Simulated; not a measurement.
# Relaxing Al$_{8}$Ga$_{7}$CuN$_{16}$

The calculation used an electronic-structure code, DFT PBE, scalar-relativistic, plane waves, PAW. (420 eV cutoff, 2×2×2 k-mesh, shifted by half a step, Gaussian smearing of 0.01 eV, collinear spin)

What was changed: Cu on a Ga site (Wyckoff letter a), charge -1, atoms relaxed at the host's cell.

In a supercell of 32 atoms the defect feels its periodic images, and the cell reads as a metal on the mesh, so a level in the gap can't be told from a carrier in the bands.

Command:

```bash
dft run input.yaml --threads 4 --pin off --max-ram 10240MiB --backend cpu --events-out ev --progress --plain --runs-dir out
```

Input:

```yaml
crystal:
  lattice:
    - [0.0, -6.3365469518, 4.4631407588]
    - [0.0, 6.3365469518, 4.4631407588]
    - [-6.3365469518, 0.0, -4.4631407588]
  atoms:
    - { symbol: Al, position: [0.4964283819, 0.2478406201, 0.247817421] }
    - { symbol: Al, position: [0.2516328656, 0.5031366305, 0.2502562511] }
    - { symbol: Al, position: [0.7476159031, -0.0033185984, 0.2478370877] }
    - { symbol: Al, position: [1.0028987576, 0.7518584553, 0.2502574365] }
    - { symbol: Al, position: [0.7517385752, 0.5006860798, 0.7479216001] }
    - { symbol: Al, position: [1.0004613156, 0.2519761449, 0.7479220926] }
    - { symbol: Al, position: [0.4988818714, 0.7479512308, 0.7503548415] }
    - { symbol: Al, position: [0.24771934, -0.0008731318, 0.7503741568] }
    - { symbol: Cu, position: [0.7520297752, 0.2471725293, -0.0011735996], spin: 2.0 }
    - { symbol: Ga, position: [0.5016542066, 0.4957648682, -0.0009105478] }
    - { symbol: Ga, position: [-0.0044491349, 0.0018908252, -0.0009097068] }
    - { symbol: Ga, position: [0.2496433133, 0.749902896, -0.000923392] }
    - { symbol: Ga, position: [-0.0023048308, 0.4979328623, 0.492997025] }
    - { symbol: Ga, position: [0.2496642955, 0.2499063058, 0.4990817022] }
    - { symbol: Ga, position: [0.7496779083, 0.7499108996, 0.4990983425] }
    - { symbol: Ga, position: [0.50380949, 0.0040472749, 0.5052084149] }
    - { symbol: "N", position: [0.7363206339, 0.2359324488, 0.244783312] }
    - { symbol: "N", position: [0.4947897862, 0.4937690763, 0.2495134543] }
    - { symbol: "N", position: [0.9935110761, 0.9950020189, 0.2494943387] }
    - { symbol: "N", position: [0.2477744715, 0.7480097598, 0.25215686] }
    - { symbol: "N", position: [0.9946982232, 0.4949331718, 0.7460265064] }
    - { symbol: "N", position: [0.2443625818, 0.2433470667, 0.7486690505] }
    - { symbol: "N", position: [0.7431082226, 0.744595638, 0.748687321] }
    - { symbol: "N", position: [0.487118238, 0.9911335288, 0.7478734864] }
    - { symbol: "N", position: [0.5058132681, 0.2564694591, 0.5003433735] }
    - { symbol: "N", position: [0.2549740491, 0.5048056973, 0.4978328179] }
    - { symbol: "N", position: [0.7562325525, 0.0060515968, 0.5003526412] }
    - { symbol: "N", position: [0.0045754164, 0.7552188046, 0.4978404972] }
    - { symbol: "N", position: [0.7598899084, 0.5115029982, 0.9969185691] }
    - { symbol: "N", position: [0.0099460716, 0.262903435, 0.998431084] }
    - { symbol: "N", position: [0.5046309643, 0.7518017085, 0.9990917414] }
    - { symbol: "N", position: [0.2515780124, 0.0048820762, 0.9990912462] }
  host:
    lattice:
      - [3.1682734759, 0.0, 0.0]
      - [0.0, 3.1682734759, 0.0]
      - [0.0, 0.0, 4.4631407588]
    atoms:
      - { symbol: Al, position: [0.5, 0.5, 0.5] }
      - { symbol: Ga, position: [0.0, 0.0, 0.0] }
      - { symbol: "N", position: [0.5, 0.0, 0.7382749162] }
      - { symbol: "N", position: [0.0, 0.5, 0.2617250838] }
total_charge: -1
basis:
  ecutwfc: 420
  xc_grid: 2
kpoints:
  mp_grid: { grid: [2, 2, 2], shift: [0.5, 0.5, 0.5] }
hamiltonian:
  xc: pbe
scf:
  occupations: { method: gaussian, width: 0.01 }
output:
  forces: true
  stress: false
  eigenvalues: true
  populations: true
  charged_corrections:
    defect_position: [0.75, 0.25, 0.0]
    epsilon: [[9.6244, 0.0, 0.0], [0.0, 9.6244, 0.0], [0.0, 0.0, 9.6691]]
  write_density: true
  write_potential: true
  elf: true
  volumetric_format: npy
magnetization:
  spin_polarized: true
relax:
  adjacent_minimum: "off"
  f_tol: 0.025
  max_steps: 45
```

F is the free energy.

Steps:

| step | F − F(1) (eV) | largest force component (eV/Å) |
| --- | --- | --- |
| 1 | 0.0000 | 1.062 |
| 2 | -0.1246 | 0.572 |
| 3 | -0.1744 | 0.098 |
| 4 | -0.1758 | 0.047 |
| 5 | -0.1752 | 0.067 |
| 6 | -0.1760 | 0.019 |

Relaxed structure:

```
CELL_PARAMETERS angstrom
0.00000 -6.33655 4.46314
0.00000 6.33655 4.46314
-6.33655 0.00000 -4.46314
ATOMIC_POSITIONS crystal
Al 0.50061 0.24834 0.24696
Al 0.25056 0.50039 0.24885
Al 0.74909 0.99950 0.24927
Al 0.99845 0.74690 0.24615
Al 0.75002 0.50080 0.74895
Al 0.99937 0.25155 0.75145
Al 0.49981 0.75276 0.75071
Al 0.24861 0.99896 0.74834
Cu 0.74970 0.24921 0.99839
Ga 0.50234 0.49710 0.99777
Ga 0.99794 0.00360 0.99995
Ga 0.24959 0.74989 0.99885
Ga 0.99689 0.49617 0.49339
Ga 0.24956 0.24989 0.49883
Ga 0.74957 0.74993 0.49886
Ga 0.50121 0.00269 0.50425
N 0.74221 0.23960 0.25580
N 0.49596 0.49436 0.24944
N 0.99425 0.99421 0.25004
N 0.24563 0.74548 0.24949
N 0.99449 0.49535 0.74818
N 0.24272 0.24342 0.74766
N 0.74339 0.74567 0.74825
N 0.48205 0.98545 0.74175
N 0.50490 0.25643 0.49846
N 0.25643 0.50558 0.49919
N 0.75573 0.00553 0.50079
N 0.00317 0.75415 0.49689
N 0.75692 0.51414 0.99586
N 0.01713 0.26030 0.00188
N 0.50463 0.75431 0.99935
N 0.25351 0.00447 0.99833
```

The run converged. Time: 65 s on 4 threads of Intel(R) Xeon(R) 6975P-C (Granite Rapids), with other jobs on the host, peak memory 1.5 GiB.